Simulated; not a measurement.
Input and command of a calculation (plane waves; scalar-relativistic PAW potentials unless the input names others):

```yaml
crystal:
  lattice:
    - [3.7751568791, 0.0, 0.0]
    - [-1.8875784395, 3.2693817606, 0.0]
    - [0.0, 0.0, 5.8572249726]
  atoms:
    - { symbol: "Y", position: [0.3333333333, 0.6666666667, 0.25] }
    - { symbol: "Y", position: [0.6666666667, 0.3333333333, 0.75] }
basis:
  ecutwfc: 420
kpoints:
  mp_grid: { grid: [15, 15, 8] }
hamiltonian:
  xc: pbe
scf:
  occupations: { method: fermi_dirac, width: 0.3 }
  n_extra_bands: 0
  max_iter: 75
output:
  forces: true
  eigenvalues: true
  stress: true
```

```bash
dft run input.yaml --threads 1 --pin off --max-ram 2560MiB --backend cpu --events-out ev --progress --plain --runs-dir out
```

**Question.** What is wrong with this input?

**Answer.** The program refuses it, because of too few bands (scf.n_extra_bands: not typed → 0). Also changed, but not at fault: scf.occupations: {"method": "gaussian", "width": 0.1} → {"method": "fermi_dirac", "width": 0.3}. With the sound run's settings it is accepted.

Abridged log:
```
Error: inconsistent input (scf.n_extra_bands, scf.occupations.method): n_bands = 11 leaves no empty band above the 11 bands per channel that the deck's 22 electrons occupy, and the occupations search for the Fermi level (a smearing at a finite width, or tetrahedra): a level found among occupied bands alone can fill a metal as an insulator; raise scf.n_extra_bands until at least 12 bands are solved (omitted, it auto-derives to 18) (see scf.n_extra_bands in the input reference)
```